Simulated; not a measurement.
MnAu under changes of volume

One of the cells (16.827 Å³/atom); the others are scaled copies at fixed shape and fractional positions:

```
Au Mn
1.0
     3.18872    0.00000    0.00000
     0.00000    3.18872    0.00000
     0.00000    0.00000    3.30986
Au Mn
1 1
Direct
  0.00000 0.00000 0.00000
  0.50000 0.50000 0.50000
```

The cell comes from a database or a generator and needn't be the stable form of this composition.

```yaml
Program: an electronic-structure code
Functional: r2SCAN
Potentials_or_basis: built-in PAW
Cutoff: "500 eV (not typed: the program's choice for these potentials)"
k_mesh: 8 × 8 × 8
Occupations: fermi-dirac, width 0.05 eV
Spin: collinear spin, ferromagnetic start
Starting_moments: "[0.0, 4.0] μB"
```

```csv
volume (Å³/atom),energy over the lowest point (meV/atom),pressure (GPa),moment (μB per cell)
15.818,15.27,6.7,4.28
16.154,4.47,3.5,4.30
16.491,0.00,0.7,4.32
16.827,?,?,?
17.164,7.12,-3.9,4.36
17.500,17.35,-5.8,4.39
17.837,31.29,-7.4,4.41
```

Task: What does the run at 16.827 Å³/atom give?

Result: Energy over the lowest point 1.12 meV/atom; pressure -1.7 GPa; moment 4.34 μB per cell.

Worked out: A Birch-Murnaghan fit of order 3 (a polynomial in V^(-2/3)) to the other rows has its minimum at 16.59 Å³/atom with B0 = V·E''(V) = 126 GPa and B' = 5.7 at fixed shape and positions, which overstates the stiffness. It gives 1.13 meV/atom at 16.827 Å³/atom, against the run's 1.12, and -dE/dV = -1.7 GPa, against -1.7. A straight line through the other rows of the moment, of slope 0.0647 μB per Å³/atom, gives 4.34 μB, against the run's 4.34.

Energies are extrapolated to zero smearing.

Caveats: the magnetic or orbital state may not be the lowest; the PAW data sets come from PBE, with cores solved anew for the run's functional, which leaves a small shift of forces and pressure.

Run times: 7 timed runs behind this (r2SCAN single point; inputs of 2 atoms) took 26 to 36 s of wall time each (median 33 s), on 2 threads of Intel Xeon at 2.5 GHz (Skylake/Cascade Lake). Launch command: `dft run input.yaml --threads 2 --pin off --max-ram 5632MiB --backend cpu --events-out ev --progress --plain --runs-dir out`. The hosts were shared, so the times are rough. The program was a development build.
